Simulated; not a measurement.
TiAu:

```
CELL_PARAMETERS angstrom
4.61507 0.00000 0.00000
0.00000 2.95519 0.00000
0.00000 0.00000 4.94751
ATOMIC_POSITIONS crystal
Au 0.75000 0.50000 0.67589
Au 0.25000 0.50000 0.32411
Ti 0.75000 0.00000 0.17981
Ti 0.25000 0.00000 0.82019
```

The cell is a database's computed one.

| Quantity | Value |
| --- | --- |
| Program | unnamed code |
| Task | relaxation of cell and atoms |
| Functional | r2SCAN |
| Potentials or basis | built-in PAW |
| Cutoff | 500 eV (not typed: the program's choice for these potentials) |
| k mesh | 6 × 9 × 6 |
| Occupations | fermi-dirac, width 0.05 eV |
| Spin | no spin polarisation |

At the start: volume 16.87 Å³/atom.

**Question.** How do energy, volume and symmetry change on relaxing?

**Answer.** It ends after 5 steps and the volume is 16.64 Å³/atom (-1.4 %); space group Pmma (No. 51, to 0.05 Å).

The path:
| step | energy change (eV) | largest force (eV/Å) | volume (Å³) |
| --- | --- | --- | --- |
| 1 | 0.0000 | 0.3613 | 67.48 |
| 2 | -0.0463 | 0.0631 | 66.75 |
| 3 | -0.0477 | 0.0113 | 66.46 |
| 4 | -0.0478 | 0.0026 | 66.54 |
| 5 | -0.0474 | 0.0025 | 66.54 |

Final structure:
```xyz
4
Lattice="4.6696 0.0000 0.0000 0.0000 2.8889 0.0000 0.0000 0.0000 4.9328" Properties=species:S:1:pos:R:3 pbc="T T T"
Au    3.5022    1.4444    3.3721
Au    1.1674    1.4444    1.5607
Ti    3.5022    0.0000    0.9447
Ti    1.1674    0.0000    3.9881
```

Caveat: the plane-wave basis is chosen anew once the cell has moved, so the energies of steps on either side of that aren't comparable; the PAW data sets come from PBE, with cores solved anew for the run's functional, which leaves a small shift of forces and pressure.

Timing: the r2SCAN cell relaxation behind this (4 atoms in its input) took 79 s (wall time) on 2 threads of AMD EPYC 7R43 (Zen 3), with a peak memory of 0.71 GiB. Launch command: `dft run input.yaml --threads 2 --pin off --max-ram 5632MiB --backend cpu --events-out ev --progress --plain --runs-dir out`. The host was shared, so the time is rough. The program was a development build.
